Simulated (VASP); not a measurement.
AgPd:

```xyz
2
Lattice="2.8141 0.0000 0.0000 -1.4070 2.4371 0.0000 0.0000 0.0000 4.6790" Properties=species:S:1:pos:R:3 pbc="T T T"
Ag    0.0000    0.0000    2.3395
Pd    1.4070    0.8124    0.0000
```

The cell comes from a database or a generator and needn't be the stable form of this composition.

| Item | Value |
| --- | --- |
| Program | VASP 6.6.1 |
| Task | relaxation of cell and atoms |
| Functional | PBE |
| Potentials or basis | VASP PAW PBE potentials, release 64 (Ag, Pd) |
| Cutoff | 600 eV |
| k mesh | 18 × 18 × 10 |
| Occupations | gaussian, width 0.1 eV |
| Spin | no spin polarisation |

At the start: pressure 3.2 GPa; volume 16.04 Å³/atom.

Task: Where does the relaxation end?

Result: Over 14 steps the energy falls by 3.7 meV/atom and the volume is 16.43 Å³/atom (+2.4 %); space group P-6m2 (No. 187, to 0.05 Å).

Step by step:
| step | energy change (eV) | largest force (eV/Å) | pressure (GPa) | volume (Å³) |
| --- | --- | --- | --- | --- |
| 1 | 0.0000 | 0.0000 | 3.19 | 32.09 |
| 2 | -0.0011 | 0.0000 | -2.74 | 33.59 |
| 3 | -0.0074 | 0.0000 | 0.12 | 32.86 |
| 4 | -0.0074 | 0.0000 | -0.16 | 32.89 |
| 5 | -0.0074 | 0.0000 | -0.07 | 32.87 |
| 6 | -0.0074 | 0.0000 | -0.09 | 32.87 |
| 7 | -0.0074 | 0.0000 | -0.08 | 32.87 |
| 8 | -0.0074 | 0.0000 | -0.06 | 32.87 |
| 9 | -0.0074 | 0.0000 | -0.08 | 32.87 |
| 10 | -0.0074 | 0.0000 | -0.07 | 32.87 |
| 11 | -0.0074 | 0.0000 | -0.08 | 32.87 |
| 12 | -0.0074 | 0.0000 | -0.07 | 32.87 |
| 13 | -0.0074 | 0.0000 | 0.07 | 32.83 |
| 14 | -0.0074 | 0.0000 | 0.01 | 32.85 |

Final structure:
```yaml
crystal:
  lattice:
    - [2.84017, 0.00000, 0.00000]
    - [-1.42008, 2.45966, 0.00000]
    - [0.00000, 0.00000, 4.70265]
  atoms:
    - { symbol: Ag, position: [0.00000, 0.00000, 0.50000] }
    - { symbol: Pd, position: [0.66667, 0.33333, 0.00000] }
```

The PBE cell relaxation behind this (2 atoms in its input) took 6.2 min of wall time on one MPI rank of AMD EPYC 9R45 (Zen 5). Launch command: `mpirun -np 1 vasp_std > vasp.out`. The host was shared, so the time is rough.
